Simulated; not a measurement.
**CoGe: do energies and stresses tell the same story?**

Computed with an electronic-structure code, DFT PBE, scalar-relativistic, plane waves, PAW.

Plane waves to 420 eV, a k mesh through Γ of 8×8×8 on the computed 8-atom cell and Gaussian smearing (0.10 eV); no spin polarisation.

Relaxed cell: P2_13, a = 4.635 Å, b = 4.635 Å, c = 4.635 Å, α = 90.00°, β = 90.00°, γ = 90.00°, 8 atoms in the primitive cell. Whether it is the stable form of this composition wasn't checked.

Energies at zero smearing and pressures from the stress tensor, at volumes with shape and atoms relaxed:
```json
{"V (Å³/atom)": "10.955", "E − E(first) (meV/atom)": "0.00", "P (GPa)": "28.70"}
{"V (Å³/atom)": "11.329", "E − E(first) (meV/atom)": "-55.62", "P (GPa)": "19.34"}
{"V (Å³/atom)": "11.702", "E − E(first) (meV/atom)": "-91.34", "P (GPa)": "11.58"}
{"V (Å³/atom)": "12.076", "E − E(first) (meV/atom)": "-110.62", "P (GPa)": "5.21"}
{"V (Å³/atom)": "12.449", "E − E(first) (meV/atom)": "-116.45", "P (GPa)": "0.03"}
{"V (Å³/atom)": "12.823", "E − E(first) (meV/atom)": "-111.49", "P (GPa)": "-4.06"}
{"V (Å³/atom)": "13.196", "E − E(first) (meV/atom)": "-98.10", "P (GPa)": "-7.23"}
{"V (Å³/atom)": "13.694", "E − E(first) (meV/atom)": "-70.40", "P (GPa)": "-10.36"}
```

**Question.** Check P = −dE/dV between neighbouring volumes, and get the bulk modulus from the pressures alone.

**Answer.** With 1 eV/Å³ = 160.2 GPa:
```csv
middle V (Å³/atom),−ΔE/ΔV (GPa),mean P (GPa)
11.142,23.860,24.020
11.516,15.322,15.462
11.889,8.272,8.394
12.263,2.499,2.619
12.636,-2.125,-2.016
13.010,-5.747,-5.647
13.445,-8.910,-8.796
```

The two differ by 0.16 GPa at most. The mean of two end pressures misses the average over a step by about ΔV² P″/12, up to 0.13 GPa here; with that taken off 0.04 GPa remains. The stress is the derivative of the free energy, not of the energy at zero smearing, and with free energies 0.02 GPa remains. Around V = 12.449 Å³/atom, the two neighbours give B = −V ΔP/ΔV = 12.449 × 9.27 / 0.747 = 154.5 GPa, against B0 = 151.0 GPa from the Birch–Murnaghan fit of the energies.

A ferromagnetic start lost its moments in a first run, so spin was left out; other magnetic orders weren't tried.

The energies and stresses describe the same equation of state: the minimum energy on the grid falls where the pressure almost vanishes, and both routes give a similar stiffness. Pressure falls ever more slowly as the cell expands, a trend that holds across every interval. Compression raises the electrons' kinetic energy and the Pauli repulsion between overlapping shells steeply, whereas the bonding attraction, probably with a sizeable Co 3d–Ge 4p share, varies more gently with distance.

The same curvature explains why the averaged end pressures lie above the energy slope in every row. It also bears on the bulk modulus: a difference taken across a finite interval tends to overestimate the local stiffness when the curve steepens this quickly under compression. That probably accounts for only part of the gap between 154.5 and 151.0 GPa, with the rest plausibly coming from the fit's assumed form over a wide, uneven volume range. Agreement between energy and stress shows internal consistency, not that the functional gives the true compressibility.

Wall times with 8 atoms in the input, where recorded: PBE relaxation (7 runs), 39 s to 1.7 min each; PBE cell relaxation, 97 s; PBE single point, 2.1 min. They ran on 2 threads of Arm Neoverse V2. Launch command: `dft run input.yaml --threads 2 --pin off --max-ram 5120MiB --backend cpu --events-out ev --progress --plain --runs-dir out`. This isn't a like-for-like benchmark. The hosts were shared with other jobs. The program was a development build.
